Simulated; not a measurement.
**Relaxation of YSi$_{2}$Ru$_{2}$**

Computed with DFT r2SCAN, scalar-relativistic, plane waves, PAW. (500 eV cutoff, 12×12×12 k-mesh, Gaussian smearing of 0.10 eV, no spin polarisation)

What was changed: relaxed at 4 GPa.

Command:

```bash
dft run input.yaml --threads 1 --pin off --max-ram 2560MiB --backend cpu --events-out ev --progress --plain --runs-dir out
```

Input:

```yaml
crystal:
  lattice:
    - [-2.0666516649, 2.0666516649, 4.7269315029]
    - [2.0666516649, -2.0666516649, 4.7269315029]
    - [2.0666516649, 2.0666516649, -4.7269315029]
  atoms:
    - { symbol: "Y", position: [0.0, 0.0, 0.0] }
    - { symbol: Si, position: [0.3672831682, 0.3672831682, 0.0] }
    - { symbol: Si, position: [0.6327168318, 0.6327168318, 0.0] }
    - { symbol: Ru, position: [0.75, 0.25, 0.5] }
    - { symbol: Ru, position: [0.25, 0.75, 0.5] }
basis:
  ecutwfc: 500
kpoints:
  mp_grid: { grid: [12, 12, 12] }
hamiltonian:
  xc: r2scan
scf:
  occupations: { method: gaussian, width: 0.1 }
output:
  forces: true
  stress: true
  eigenvalues: true
relax:
  adjacent_minimum: "off"
  f_tol: 0.008
  max_steps: 50
  cell: { stress_tol: 0.08, p_target: 4.0 }
```

F is the free energy. Steps run on the plane waves of an earlier cell, but the last one, and at times one on the way, on a freshly chosen basis, so a repeated geometry can differ a little in energy. The relaxation lowers the enthalpy F + PV at the target pressure, so F itself can rise.

Steps:

| step | F − F(1) (eV) | largest force component (eV/Å) | V (Å³/atom) | P (GPa) |
| --- | --- | --- | --- | --- |
| 1 | 0.0000 | 0.158 | 16.151 | 4.45 |
| 2 | -0.0040 | 0.054 | 16.172 | 3.97 |
| 3 | -0.0009 | 0.014 | 16.146 | 4.13 |
| 4 | -0.0028 | 0.001 | 16.160 | 3.99 |
| 5 | -0.0028 | 0.001 | 16.160 | 3.99 |

Relaxed structure:

```
CELL_PARAMETERS angstrom
-2.06888 2.06888 4.71938
2.06888 -2.06888 4.71938
2.06888 2.06888 -4.71938
ATOMIC_POSITIONS crystal
Y 0.00000 0.00000 0.00000
Si 0.36813 0.36813 0.00000
Si 0.63187 0.63187 0.00000
Ru 0.75000 0.25000 0.50000
Ru 0.25000 0.75000 0.50000
```

It takes space group I4/mmm (No. 139, tetragonal). Conventional cell: a = 4.138 Å, b = 4.138 Å, c = 9.439 Å, α = 90.00°, β = 90.00°, γ = 90.00°. Y (site symmetry 4/mmm) has 8 Ru at 3.14 Å and 10 Si at 3.18 to 3.47 Å as nearest neighbours. Si (site symmetry 4mm) is surrounded by 4 Ru at 2.35 Å and 1 Si at 2.49 Å. Ru (site symmetry -4m2) has 4 Si at 2.35 Å as nearest neighbours.

The run converged. Time: 3.9 min on 1 thread of Arm Neoverse V1 (shared host), peak memory 1.1 GiB.